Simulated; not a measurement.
## Si: Ru on a Si site

These are results of DFT PBE, scalar-relativistic, plane waves, PAW, not measurements. (420 eV cutoff, 2×2×2 k-mesh, shifted by half a step, Gaussian smearing of 0.02 eV, collinear spin)

Host crystal, relaxed:

```xyz
4
Lattice="3.8513 0.0000 0.0000 -1.9256 3.3353 0.0000 0.0000 0.0000 6.3650" Properties=species:S:1:pos:R:3 pbc="T T T"
Si    0.0000    2.2235    0.4006
Si    1.9256    1.1118    3.5831
Si    0.0000    2.2235    2.7820
Si    1.9256    1.1118    5.9645
```

Supercell of 48 atoms, rows in host cell vectors: 2 0 -1; -2 -2 -1; 0 2 -1. Atoms relax at the host's cell, keeping the symmetry that the supercell leaves at the site. The cell is small, so energies carry finite-size errors of tenths of an eV. The host's Kohn–Sham gap is 0.45 eV. Atoms are taken from and returned to the elements' standard states. Charged cells are corrected for image charges with the computed static dielectric tensor (mean 13.0) and aligned with the host's potential at far atoms (alignment terms reach 0.15 eV). No band-filling term is added, and the Fermi level counts from the host's valence band top.

Starting moments were lost in some runs.

Defect: Ru on a Si site at (0.333, 0.667, 0.063) of the host cell.

Problem. What is the formation energy of the neutral defect?

Solution. 1.03 eV.

Problem. Does the neutral defect carry a moment, and how do its surroundings relax?

Solution. It adds no moment. The nearest neighbours before are 3 Si at 2.36 Å, 1 Si at 2.38 Å; after relaxation the atoms near the site are 3 Si at 2.31 Å, 1 Si at 2.34 Å; the largest move is 0.08 Å.

Problem. Charges +1, 0, -1 were computed. Which is stable where in the gap?

Solution. Among the charges computed the stable one is 0 at the valence band top and stays so across the gap. In charge +1, -1 the extra carrier would gain by moving to a band edge of the host, so it isn't bound in the gap. In charge +1, -1 the cell has partly filled bands: a level of the defect may be part filled, the carrier may sit in the host's bands, or levels may cross between the k points, so transitions that involve it are doubtful. Levels between neighbouring charges: (+1/0) -0.63 eV, (0/-1) 0.56 eV.

Cost: 6 of the runs behind this (inputs of 2 to 48 atoms) needed 1.4 s to 5 min of wall time each (median 69 s), on 1 to 4 threads of Arm Neoverse V1 (where recorded). Among them: PBE single point, 7.5 s on 4 threads; PBE relaxation (3 runs), 2.2 to 5 min each on 4 threads. Launch command of the longest: `dft run input.yaml --threads 4 --pin off --max-ram 6144MiB --backend cpu --events-out ev --progress --plain --runs-dir out`. This isn't a like-for-like benchmark. Some machines were shared, so the times are rough. The program was a development build.
